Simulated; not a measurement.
## Calculated field gradients at the nuclei for K₄Al₃Si₃ClO₁₂

The cell is an entry of the Crystallography Open Database (COD; perhaps a calculated or model structure), ions relaxed with PBE at fixed cell.

Space group P-43n (No. 218); a = 9.2530 Å.

| site | Wyckoff | site symmetry | x | y | z |
| --- | --- | --- | --- | --- | --- |
| K | 8e | .3. | 0.1837 | 0.1837 | 0.1837 |
| Al | 6c | -4.. | 0.2500 | 0.5000 | 0.0000 |
| Si | 6d | -4.. | 0.2500 | 0.0000 | 0.5000 |
| Cl | 2a | 23. | 0.0000 | 0.0000 | 0.0000 |
| O | 24i | 1 | 0.1539 | 0.1447 | 0.4720 |

One atom of each set is listed.

The numbers come from a DFT calculation (r2SCAN, plane waves and PAW, scalar-relativistic, 500 eV cutoff, Γ-centred 3×3×3 k-points, Fermi–Dirac smearing 0.02 eV).

V_zz is the principal component of the electric field gradient with the largest magnitude, η = (V_xx − V_yy)/V_zz and C_Q = eQV_zz/h.

³⁹K: I = 3/2, Q = 60.30 mb; ²⁷Al: I = 5/2, Q = 146.6 mb; Cl-37: I = 3/2, Q = -63.93 mb; O-17: I = 5/2, Q = -25.58 mb. Q values from Pyykkö, Mol. Phys. 116, 1328 (2018).

```csv
site,atoms,first shell,V_zz (10²¹ V/m²),η,C_Q (MHz)
K,8,"6 O at 2.71–2.94 Å, 1 Cl at 2.94 Å",0.088,0.00,0.128
Al,6,4 O at 1.74 Å,-0.21,0.00,-0.740
Si,6,4 O at 1.63 Å,0.36,0.00,–
Cl,2,4 K at 2.94 Å,0.00,–,0
O,24,"1 Si at 1.63 Å, 1 Al at 1.74 Å, angle 152°; also 2 K at 2.71–2.94 Å",6.67,0.14,-4.13
```

An axis of threefold or higher order runs through K, Al and Si, so V_zz lies along it and η is zero. Cl sits on a cubic site, where every gradient vanishes. At O V_zz runs parallel to the line that joins its two neighbours (within 7°).

Si has no stable isotope with a ground-state quadrupole moment in the table, so no C_Q is given.

With these PAW files V_zz is typically within 2 to 3 % of all-electron values, but misses above 10 % occur on Al. The database entry as given showed forces above 3 eV/Å or a pressure above 30 GPa, though relaxing it moves no atom far.

The run took 72 s of wall time (71 s of CPU time) and 2.5 GiB at its peak, on 1 thread of AMD EPYC 9R45 96-Core Processor (Zen 5) (x86_64; 48 cores open to the job, memory cap 3.0 GiB, no GPU), a shared host with a load of 0.7 a core.
